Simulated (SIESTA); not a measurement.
# CaC2 under changes of volume

One of the cells (15.974 Å³/atom); the others are scaled copies at fixed shape and fractional positions:

```
CELL_PARAMETERS angstrom
-1.93430 1.93430 3.20211
1.93430 -1.93430 3.20211
1.93430 1.93430 -3.20211
ATOMIC_POSITIONS crystal
Ca 0.00000 0.00000 0.00000
C 0.40211 0.40211 0.00000
C 0.59789 0.59789 0.00000
```

The cell comes from a database or a generator and needn't be the stable form of this composition.

| Property | Result |
| --- | --- |
| Program | SIESTA 5.4.2 |
| Functional | LDA |
| Potentials or basis | PseudoDojo 0.4 standard (LDA files) |
| Basis | DZP (energy shift 0.003 Ry; two zetas on semicore shells; d shell added on Ca) |
| Grid cutoff | 800 Ry |
| Energy shift | 0.003 Ry |
| k mesh | 10 × 10 × 10 |
| Occupations | fermi-dirac, width 0.05 eV |
| Spin | no spin polarisation |

```tsv
volume (Å³/atom)	energy over the lowest point (meV/atom)	pressure (GPa)	gap on the mesh (eV)	largest force (eV/Å)
15.016	14.11	5.8	1.08	5.188
15.335	4.99	3.4	1.13	4.400
15.655	0.42	1.2	1.17	3.656
15.974	0.00	-0.8	1.22	2.955
16.294	3.35	-2.6	1.25	2.295
16.613	?	?	?	?
16.933	20.05	-5.7	1.32	1.085
```

Q: What does the run at 16.613 Å³/atom give?

A: Energy over the lowest point 10.13 meV/atom; pressure -4.2 GPa; gap on the mesh 1.29 eV; largest force 1.672 eV/Å.

Worked out: A Birch-Murnaghan fit of order 3 (a polynomial in V^(-2/3)) to the other rows has its minimum at 15.85 Å³/atom with B0 = V·E''(V) = 97 GPa and B' = 3.7 at fixed shape and positions, which overstates the stiffness. It gives 10.13 meV/atom at 16.613 Å³/atom, against the run's 10.13, and -dE/dV = -4.2 GPa, against -4.2. A parabola through the other rows of the gap, of slope 1.73 eV per unit of ln V there, gives 1.29 eV, against the run's 1.29.

Energies are extrapolated to zero smearing.

Caveats: the basis of atomic orbitals isn't converged, which shifts pressures, moduli and gaps; forces of over 1 eV/Å show positions far from the minimum, so gaps and moduli don't describe the material at rest.

A mesh can miss the band edges.

Timing: 7 timed runs behind this (LDA single point; inputs of 3 atoms) needed 3.1 to 3.9 min of wall time each (median 3.5 min), on one thread of AMD EPYC 7571. Launch command of the longest: `siesta CaC2.fdf > CaC2.out 2>&1`. The hosts were shared with other jobs.
